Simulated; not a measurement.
# ZnNi: one input, then a changed one

The cell is the one relaxed in the Materials Project (mp-429), not relaxed further here; entries there can be hypothetical. The listed cell was then made from it by scaling, straining or moving an atom.

First run: DFT, r2SCAN, PAW with the program's default frozen-core files, scalar-relativistic.

Command: `dft run input.yaml --threads 1 --pin off --max-ram 2048MiB --backend cpu --events-out ev --progress --plain --runs-dir out` The run took 13 s on 1 thread of Arm Neoverse V1, on a shared host.

```yaml
crystal:
  lattice:
    - [2.6508616072, 0.0, 0.0]
    - [0.0, 2.6508616072, 0.0]
    - [0.0, 0.0, 3.128011546]
  atoms:
    - { symbol: Zn, position: [0.5, 0.5, 0.5] }
    - { symbol: Ni, position: [0.0, 0.0, 0.0] }
kpoints:
  mp_grid: { grid: [12, 12, 10] }
scf:
  occupations: { method: fermi_dirac, width: 0.03 }
hamiltonian:
  xc: r2scan
  pseudopotentials: { kind: paw }
output:
  forces: true
  stress: true
  eigenvalues: true
  efg: { contact_densities: true }
```

Result: converged; pressure 9.66 GPa; no gap on the k mesh; 9 SCF iterations.

Spin polarisation is left out, and whether a magnetic state lies lower isn't shown here.

A second run of a changed input logged this at its end:

```
Error: YAML parse error: error: line 23 column 19: invalid boolean (strict mode expects true/false)
  --> <input>:23:19
   |
21 |   efg: { contact_densities: true }
22 | magnetization:
23 |   spin_polarized: 2.5
   |                   ^ invalid boolean (strict mode expects true/false)
```

Problem. What was wrong with the input?

Solution. A value of the wrong type, by this change (others could give a like log):
```diff
@@ -11,4 +11,5 @@
 scf:
   occupations: { method: fermi_dirac, width: 0.03 }
+  max_iter: 50
 hamiltonian:
   xc: r2scan
@@ -19,3 +20,5 @@
   eigenvalues: true
   efg: { contact_densities: true }
+magnetization:
+  spin_polarized: 2.5
```
